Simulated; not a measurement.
input.yaml

```yaml
crystal:
  lattice:
    - [3.744669, -1.831055, 0.0]
    - [3.744669, 1.831055, 0.0]
    - [-0.726847, 0.0, 6.465946]
  atoms:
    - { symbol: Cr, position: [0.0, 0.0, 0.0], spin: 3.0 }
    - { symbol: Br, position: [0.645774, 0.645774, 0.233228] }
    - { symbol: Br, position: [0.354226, 0.354226, 0.766772] }
basis:
  ecutwfc: 500
kpoints:
  mp_grid: { grid: [6, 6, 4] }
hamiltonian:
  xc: r2scan
scf:
  occupations: { method: gaussian, width: 0.1 }
  lower_state_search: "off"
output:
  forces: true
  stress: true
  eigenvalues: true
  populations: true
magnetization:
  spin_polarized: true
```

Command:
```bash
dft run input.yaml --threads 1 --pin off --max-ram 2560MiB --backend cpu --events-out ev --progress --plain --runs-dir out
```

Method: DFT r2SCAN, scalar-relativistic, plane waves, PAW.

Abridged output:

```
Pseudopotentials: kind: paw
Pseudopotential: Cr, paw, valence charge 14, recommended cutoff 500 eV (meta_gga)
Pseudopotential: Br, paw, valence charge 7, recommended cutoff 500 eV (meta_gga)
Functional definition: r2SCAN
Crystal: 3 atoms, lattice volume = 88.670 Å³
Basis set: ecut = 500 eV, 2259 PW (Γ), exchange–correlation on 128×128×192 points (64 copies of the dense FFT grid, shifted against one another)
Bands: 20, of which v1, the nominal top of the filled ones, is band 14 counted from 1 (13 counted from 0)
Symmetry: 4 space group operations
Space group: C2/m (ITA 12), of the structure as read, at distance tolerance 4.5e-5 Å
Magnetic group: BNS 12.58 (UNI 65), of the structure as read, at distance tolerance 4.5e-5 Å
k-points: 47 of 144
Initial density: superposition of atomic densities (chi_scale 0.1, normalization cell, long waves kept (reshape's long-wave potential 0.18 eV rms))
Starting moments: Σ|m| = 3 μB on 1 of 3 sites
Initial wavefunctions: pseudopotential atomic-orbital guess
Functional: x = r2scan, c = r2scan; τ floored in thin density (d = 2e-4 eV/Å³)
SCF iter   1: F=-8964.799799 eV  HF=-8971.897060 eV  |F-HF|=7.10e0  |Δ(HF+E_count)|=         —  Δρ=8.63e-2 (↑8.63e-2 ↓2.43e-2) dr2=8.45e0  dr2_τ=8.55e-2  dr2_m=2.21e0  M=4.000 μB ∫|m|=4.295 μB  β_m=0.30  ethr=3.10e-3  ⟨swp⟩=6.1  Hψ=9646  notcnv=0
spin=Collinear: Resta preconditioning applied to the charge; magnetization (m = ρ↑ − ρ↓) channel mixes plain (no charge-response kernel on spin).
SCF iter   2: F=-8971.071089 eV  HF=-8971.065260 eV  |F-HF|=5.83e-3  |Δ(HF+E_count)|=   8.32e-1  Δρ=3.57e-2 (↑3.57e-2 ↓3.04e-2) dr2=6.47e-1  dr2_τ=2.28e-2  dr2_m=7.85e-1  M=4.000 μB ∫|m|=4.197 μB  β_m=1.20  ethr=3.10e-3  ⟨swp⟩=3.0  Hψ=5040  notcnv=0  defer=125
Mixer restart at iter 2: flushing history
spin-set hold released at iteration 2 (the charge has settled, or the pull on large starting moments outlasts its swing): the magnetisation degrees of freedom join the quasi-Newton model from the next iteration; the mixer history was flushed
SCF iter   3: F=-8971.295463 eV  HF=-8971.059440 eV  |F-HF|=2.36e-1  |Δ(HF+E_count)|=   5.82e-3  Δρ=1.04e-2 (↑1.04e-2 ↓1.02e-2) dr2=2.97e-1  dr2_τ=2.95e-3  dr2_m=2.85e-2  M=4.000 μB ∫|m|=4.223 μB  β_m=1.20  ethr=2.31e-3  ⟨swp⟩=2.0  Hψ=4265  notcnv=0  defer=125  κ⁻¹=1.0e0(r=1)
SCF iter   4: F=-8971.375596 eV  HF=-8971.304145 eV  |F-HF|=7.15e-2  |Δ(HF+E_count)|=   2.45e-1  Δρ=6.48e-3 (↑6.47e-3 ↓6.48e-3) dr2=1.57e-1  dr2_τ=1.45e-3  dr2_m=1.44e-3  M=4.000 μB ∫|m|=4.215 μB  β_m=1.20  ethr=1.06e-3  ⟨swp⟩=2.0  Hψ=2546  notcnv=0  defer=125  κ⁻¹=3.5e-2(r=2)
SCF iter   5: F=-8971.447987 eV  HF=-8971.441872 eV  |F-HF|=6.12e-3  |Δ(HF+E_count)|=   1.38e-1  Δρ=1.96e-3 (↑1.83e-3 ↓1.96e-3) dr2=1.34e-2  dr2_τ=1.40e-4  dr2_m=1.31e-4  M=4.000 μB ∫|m|=4.212 μB  β_m=1.20  ethr=5.60e-4  ⟨swp⟩=2.1  Hψ=3757  notcnv=0  defer=125  κ⁻¹=3.5e-3(r=3)
SCF iter   6: F=-8971.449598 eV  HF=-8971.449281 eV  |F-HF|=3.17e-4  |Δ(HF+E_count)|=   7.41e-3  Δρ=1.11e-3 (↑1.11e-3 ↓1.00e-3) dr2=5.48e-3  dr2_τ=3.19e-5  dr2_m=3.16e-5  M=4.000 μB ∫|m|=4.216 μB  β_m=1.20  ethr=4.80e-5  ⟨swp⟩=2.5  Hψ=3689  notcnv=0  defer=125  κ⁻¹=9.0e-4(r=4)
SCF iter   7: F=-8971.450339 eV  HF=-8971.449710 eV  |F-HF|=6.29e-4  |Δ(HF+E_count)|=   4.28e-4  Δρ=4.66e-4 (↑4.10e-4 ↓4.66e-4) dr2=7.03e-4  dr2_τ=1.26e-5  dr2_m=6.05e-6  M=4.000 μB ∫|m|=4.219 μB  β_m=1.20  ethr=1.96e-5  ⟨swp⟩=2.1  Hψ=3312  notcnv=0  defer=125  κ⁻¹=1.8e-4(r=5)
SCF iter   8: F=-8971.450462 eV  HF=-8971.449919 eV  |F-HF|=5.43e-4  |Δ(HF+E_count)|=   2.09e-4  Δρ=3.49e-4 (↑3.49e-4 ↓3.36e-4) dr2=2.77e-4  dr2_τ=6.09e-6  dr2_m=5.08e-6  M=4.000 μB ∫|m|=4.219 μB  β_m=1.20  ethr=2.51e-6  ⟨swp⟩=2.0  Hψ=2700  notcnv=0  defer=125  κ⁻¹=8.5e-5(r=6)
SCF iter   9: F=-8971.450499 eV  HF=-8971.450191 eV  |F-HF|=3.09e-4  |Δ(HF+E_count)|=   2.72e-4  Δρ=2.53e-4 (↑2.48e-4 ↓2.53e-4) dr2=1.55e-4  dr2_τ=2.88e-6  dr2_m=5.23e-7  M=4.000 μB ∫|m|=4.219 μB  β_m=1.20  ethr=9.88e-7  ⟨swp⟩=1.0  Hψ=2131  notcnv=0  defer=125  κ⁻¹=1.6e-5(r=7)
SCF iter  10: F=-8971.450536 eV  HF=-8971.450530 eV  |F-HF|=5.58e-6  |Δ(HF+E_count)|=   3.39e-4  Δρ=5.62e-5 (↑5.62e-5 ↓5.00e-5) dr2=6.41e-6  dr2_τ=3.24e-7  dr2_m=1.18e-7  M=4.000 μB ∫|m|=4.218 μB  β_m=1.20  ethr=5.54e-7  ⟨swp⟩=2.0  Hψ=3447  notcnv=0  defer=125  κ⁻¹=7.9e-7(r=8)
SCF iter  11: F=-8971.450534 eV  HF=-8971.450530 eV  |F-HF|=3.33e-6  |Δ(HF+E_count)|=   4.34e-7  Δρ=3.96e-5 (↑3.96e-5 ↓3.68e-5) dr2=3.29e-6  dr2_τ=1.43e-7  dr2_m=1.99e-8  M=4.000 μB ∫|m|=4.218 μB  β_m=1.20  ethr=2.29e-8  ⟨swp⟩=1.5  Hψ=2365  notcnv=0  defer=125  κ⁻¹=3.5e-6(r=8)
SCF iter  12: F=-8971.450535 eV  HF=-8971.450534 eV  |F-HF|=4.70e-7  |Δ(HF+E_count)|=   3.85e-6  Δρ=8.46e-6 (↑8.46e-6 ↓8.14e-6) dr2=2.25e-7  dr2_τ=4.37e-9  dr2_m=6.51e-9  M=4.000 μB ∫|m|=4.218 μB  β_m=1.20  ethr=1.18e-8  ⟨swp⟩=2.0  Hψ=3066  notcnv=0  defer=125  κ⁻¹=8.9e-7(r=8)
SCF iter  13: F=-8971.450535 eV  HF=-8971.450535 eV  |F-HF|=9.24e-8  |Δ(HF+E_count)|=   3.93e-7  Δρ=9.91e-6 (↑9.91e-6 ↓6.60e-6) dr2=1.97e-7  dr2_τ=3.83e-9  dr2_m=6.26e-9  M=4.000 μB ∫|m|=4.218 μB  β_m=1.20  ethr=3.57e-10  ⟨swp⟩=8.5  Hψ=9133  notcnv=0  κ⁻¹=2.4e-6(r=8)
SCF iter  14: F=-8971.450535 eV  HF=-8971.450535 eV  |F-HF|=1.07e-8  |Δ(HF+E_count)|=   1.34e-7  Δρ=2.29e-6 (↑2.29e-6 ↓1.89e-6) dr2=1.60e-8  dr2_τ=3.51e-10  dr2_m=3.51e-10  M=4.000 μB ∫|m|=4.218 μB  ethr=3.57e-10  ⟨swp⟩=3.0  Hψ=6983  notcnv=0
SCF 1 converged in 14 iterations: F = -8971.450535 eV  dr2 = 1.60e-8
this state was not tested for a lower state beside it, because the mixer in use, unlike msr1, does not test its closes by its own steps (another_mixer; see scf.mixing.algorithm and scf.lower_state_search)
SCF converged after 14 iterations
Magnetization: 4.0000 μB (16.0000 up, 12.0000 down)
Absolute magnetization: 4.2148 μB (∫|ρ↑−ρ↓|, with the PAW one-centre terms)
Spin contamination: 0.0358 ħ² per cell (⟨S²⟩ above its minimum at these occupations)
Per-site moments (μB) at R_I (Å): [(3.56965635, 1.04984723), (-0.02052360, 1.04984723), (-0.02052360, 1.04984723)]
Free energy (F): -8971.450535 eV
Harris-Foulkes:  -8971.450535 eV  (|F-HF|=1.07e-8)
Internal energy: -8971.450535 eV  (E = F + TS)
E sigma→0 (E₀):  -8971.450535 eV
Fermi energy:    4.759304 eV
--- Per-component energies (eV) ---
  E_band       = -399.417062
  E_kinetic    = 608.803782
  E_local      = -3158.524049  (includes V_loc(G=0)·N_el)
  E_nonlocal   = 227.381096
  E_hartree    = 1300.817937
  E_xc         = -636.126550
  E_vxc        = -424.846977  (∫ρ·V_xc dr)
  E_paw        = -5749.877946  (= ΣΔE_a)
  E_vpaw       = -278.047508  (= ΣTr[D̂ρ^β])
  E_aug_tail   = 0.000224  (compensation charges beyond the density's cutoff)
  E_vtau       = 24.177126  (kinetic-family band-sum trace: ∫τ·v_τ [+ j·A + Jᵃ·Aᵃ] dr)
  E_ewald      = -1563.336315
  E_core_change = -0.588715  (= ΣΔE_core)
  E_smearing   =  0.000000  (= −TS)
--- Forces (eV/Å), atoms counted from 1 ---
  atom   1  Cr     0.00000000     0.00000000     0.00000000
  atom   2  Br    -0.00404398     0.00000000    -0.09754735
  atom   3  Br     0.00404398     0.00000000     0.09754735
--- Stress (GPa, compression-positive) ---
       -0.792653       0.000000      -0.000285
        0.000000      -0.762894       0.000000
       -0.000280       0.000000      -0.555619
  P = ⅓ Tr σ = -0.7037 GPa (-7.037 kbar)
--- Band table (eV; the first three rows and the last of 94) ---
  k-point 0 ↑: bands = ["-71.3162", "-41.5542", "-41.5524", "-41.4850", "-12.0080", "-11.4005", "-1.2309", "0.5178", "0.5279", "1.8916", "1.9118", "1.9939", "2.3684", "2.9805", "3.1868", "4.0570", "5.7251", "7.4868", "8.6570", "11.4482"]
  k-point 1 ↑: bands = ["-71.3162", "-41.5542", "-41.5524", "-41.4850", "-11.9678", "-11.4506", "-1.0108", "0.5339", "0.5424", "1.5034", "1.8595", "1.8811", "2.4204", "2.9799", "3.1965", "4.0913", "5.7636", "8.0294", "8.7278", "11.3462"]
  k-point 2 ↑: bands = ["-71.3162", "-41.5542", "-41.5524", "-41.4850", "-11.9183", "-11.5101", "-0.7127", "0.5575", "0.5598", "0.9940", "1.8274", "1.8501", "2.4356", "2.9794", "3.2021", "4.1210", "5.8023", "8.7093", "8.7786", "11.0726"]
  k-point 46 ↓: bands = ["-66.5272", "-37.0807", "-37.0768", "-35.9456", "-11.6698", "-11.4247", "-0.9760", "-0.3537", "0.9878", "1.1943", "1.5318", "1.6058", "6.6792", "7.6513", "8.1590", "8.2533", "8.5835", "9.5956", "10.0966", "11.7961"]
--- Löwdin populations: 3 sites ---
  site symbol q [e]    m [muB]
     0     Cr     13.1921     3.9768
     1     Br      7.3344    -0.0138
     2     Br      7.3344    -0.0138
  spilling = 0.004968 (of n_electrons = 28.000000)
```

The run converged.

It took 35 s on 1 thread of Arm Neoverse V2, with other jobs on the host, peak memory 0.67 GiB.

The state reached may not be the lowest one. The k mesh is coarse. The cell holds one magnetic atom, so it can only be ferromagnetic; an antiferromagnetic order may lie lower. The cell holds layers, and r2SCAN describes their binding at middle range but leaves out its long-range dispersion part.